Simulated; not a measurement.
# Co3Sn2S2: reading a single point

```yaml
crystal:
  lattice:
    - [2.70327, 4.68220, 0.00000]
    - [-2.70327, 4.68220, 0.00000]
    - [0.00000, -3.12146, 4.41594]
  atoms:
    - { symbol: Co, position: [0.00000, 0.00000, 0.50000] }
    - { symbol: Co, position: [0.50000, 0.00000, 0.50000] }
    - { symbol: Co, position: [0.00000, 0.50000, 0.50000] }
    - { symbol: S, position: [0.28300, 0.28300, 0.84900] }
    - { symbol: S, position: [0.71700, 0.71700, 0.15100] }
    - { symbol: Sn, position: [0.50000, 0.50000, 0.50000] }
    - { symbol: Sn, position: [0.00000, 0.00000, 0.00000] }
```

The numbers come from plane-wave PAW DFT: PBE, spin-orbit coupling, 420 eV, 4×4×4 Γ-centred k points, fermi-dirac occupations (width 0.1 eV). Nothing was relaxed.

No atom carries over 0.3 μB, and the net moment is 0.74 μB a cell; the state need not be the lowest.

**Stress.** The pressure is -2.5 GPa (compression positive), so with the atoms held at these fractions the cell would first shrink. The principal stresses -3.3, -2.2, -2.2 GPa differ, so its shape would change too.
**Forces.** The largest is on S4 (and as large on other atoms): 0.75 eV/Å, components (0.00, 0.00, -0.75). It makes 45° with the line to a nearest neighbour, Co2 at 2.19 Å, pointing towards it.
**Charges.** Bader charges in e: Co +0.07, Sn +0.62, S -0.73. In the mean Sn gives up most and S takes most.
**At the Fermi level.** It is a metal, with about 4 states/eV a cell as the mean within 0.25 eV of the Fermi level, mostly Co d (72 %) and S p (13 %).

Origin: a database entry at a rescaled volume. Caveats: the k mesh is coarse if the cell is a metal; the SCF threshold is loose for a stress.

Cost: the run behind this (7 atoms in its input) took 1.7 min on 4 threads (processor not recorded). The program was a development build.
